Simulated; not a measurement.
**Is this GaN structure a true minimum?**

It was relaxed at this level from a Materials Project cell.

All numbers below come from DFT PBE, scalar-relativistic, plane waves, PAW. Plane waves to 420 eV, a k mesh through Γ of 10×10×10 on the computed 2-atom cell and Gaussian smearing (0.02 eV); no spin polarisation.

The cell below (2 atoms, space group F-43m (No. 216)) is relaxed within its symmetry.

```
Ga N
1.0
     0.00000    2.27423    2.27423
     2.27423    0.00000    2.27423
     2.27423    2.27423    0.00000
Ga N
1 1
Cartesian
  0.0000 0.0000 0.0000
  3.4113 3.4113 3.4113
```

For the test a repeat of it with 4 atoms (edges 3.22, 3.22, 5.57 Å) was strained at random (σ = 1.5 % a component), the atoms were moved at random (σ = 0.10 Å), and all was relaxed again on a coarse 6×6×6 mesh (in the run’s order of axes) with 0.10 eV smearing, with no symmetry imposed.

**Question.** Does it come back?

**Answer.** It returns, within 1 meV/atom of the unmoved cell on that mesh and with the same symmetry when read at 0.1 Å. So it is stable against the distortions that fit this cell and that this random move excites. Modes that don't fit the cell aren't tested.

Wall time of the runs, where recorded: PBE single point (4 atoms), 2.9 s; PBE cell relaxation (2 runs, 2 to 4 atoms), 12 to 58 s each. They ran on one thread of Intel Xeon Platinum 8259CL (Skylake/Cascade Lake). The times give a sense of scale, and aren't a controlled comparison. The hosts were shared, and the program was a development build.
